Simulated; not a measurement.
What does the program print for the nuclei with this input?

The cell is a Materials Project structure (computed, not necessarily an observed phase), taken as it stands.

```yaml
crystal:
  lattice:
    - [-3.670438, 3.709601, 5.210631]
    - [3.670438, -3.709601, 5.210631]
    - [3.670438, 3.709601, -5.210631]
  atoms:
    - { symbol: Li, position: [0.5, 0.5, 0.0] }
    - { symbol: Li, position: [0.0, 0.5, 0.5] }
    - { symbol: Ta, position: [0.5, 0.5, 0.5] }
    - { symbol: Ta, position: [0.5, 0.0, 0.0] }
    - { symbol: W, position: [0.5, 0.0, 0.5] }
    - { symbol: W, position: [0.0, 0.0, 0.0] }
    - { symbol: O, position: [0.183315, 0.309873, 0.249449] }
    - { symbol: O, position: [0.183315, 0.933866, 0.873442] }
    - { symbol: O, position: [0.439576, 0.690127, 0.373442] }
    - { symbol: O, position: [0.439576, 0.066134, 0.749449] }
    - { symbol: O, position: [0.193313, 0.943313, 0.25] }
    - { symbol: O, position: [0.5743, 0.3243, 0.25] }
    - { symbol: O, position: [0.806687, 0.056687, 0.75] }
    - { symbol: O, position: [0.4257, 0.6757, 0.75] }
    - { symbol: O, position: [0.560424, 0.309873, 0.626558] }
    - { symbol: O, position: [0.816685, 0.066134, 0.126558] }
    - { symbol: O, position: [0.816685, 0.690127, 0.750551] }
    - { symbol: O, position: [0.560424, 0.933866, 0.250551] }
kpoints:
  mp_grid: { grid: [5, 5, 5] }
scf:
  occupations: { method: fermi_dirac, width: 0.02 }
hamiltonian:
  xc: r2scan
  pseudopotentials: { kind: paw }
output:
  forces: true
  stress: true
  populations: true
  efg:
    quadrupole_moments_barn: { Li: -0.0401, Ta: 3.17, O: -0.02558 }
    contact_densities: true
```

```sh
dft run input.yaml --threads 1 --pin off --max-ram 2560MiB --backend cpu --events-out ev --progress --plain --runs-dir out
```

Of the output, the block on the nuclei alone is shown; the set-up, the SCF iterations, energies, forces and stress are cut. One atom of each set with nearly equal values is shown.

```
--- PAW observables at the nuclei: V_zz in 10²¹ V/m², potentials from the cell's mean, atoms counted from 1 ---
  atom   1  Li V_zz =    +0.193005   η = 0.1786   by run symmetry: allowed   C_q = -0.1871 MHz
            electrostatic potential = -166.796952 V   contact ρ = 93.673164 e/Å³
  atom   3  Ta V_zz =    -8.199129   η = 0.1920   by run symmetry: allowed   C_q = -628.4654 MHz
            electrostatic potential = -14481.939571 V   contact ρ = 8150767.605900 e/Å³
  atom   5  W  V_zz =   +10.809046   η = 0.2214   by run symmetry: allowed
            electrostatic potential = -14796.946834 V   contact ρ = 8818095.288278 e/Å³
  atom   7  O  V_zz =    +1.883087   η = 0.2778   by run symmetry: allowed   C_q = -1.1647 MHz
            electrostatic potential = -621.251570 V   contact ρ = 2152.373008 e/Å³
  atom  11  O  V_zz =    +3.806840   η = 0.0560   by run symmetry: allowed   C_q = -2.3546 MHz
            electrostatic potential = -621.122838 V   contact ρ = 2152.627076 e/Å³
  atom  12  O  V_zz =    -0.845266   η = 0.0839   by run symmetry: allowed   C_q = +0.5228 MHz
            electrostatic potential = -621.423523 V   contact ρ = 2151.980600 e/Å³
```

The run took 2 min of wall time (2 min of CPU time) and 1.5 GiB at its peak, on 1 thread of Arm Neoverse V2 (aarch64; 8 cores open to the job, memory cap 2.5 GiB, no GPU), a shared host with a load of 0.7 a core.

At this cell the r2SCAN pressure is -7 GPa, so with r2SCAN the cell would shrink if it were relaxed. The entry's cell may itself be off. The largest force is 0.7 eV/Å, so the atoms aren't at the calculated equilibrium and relaxing them would move these values. Without spin–orbit coupling the gradients at and beside Ta and W can be off by some per cent, at some sites by more. With these PAW files V_zz is typically within 2 to 3 % of all-electron values, but misses above 10 % occur on Li, Ta.
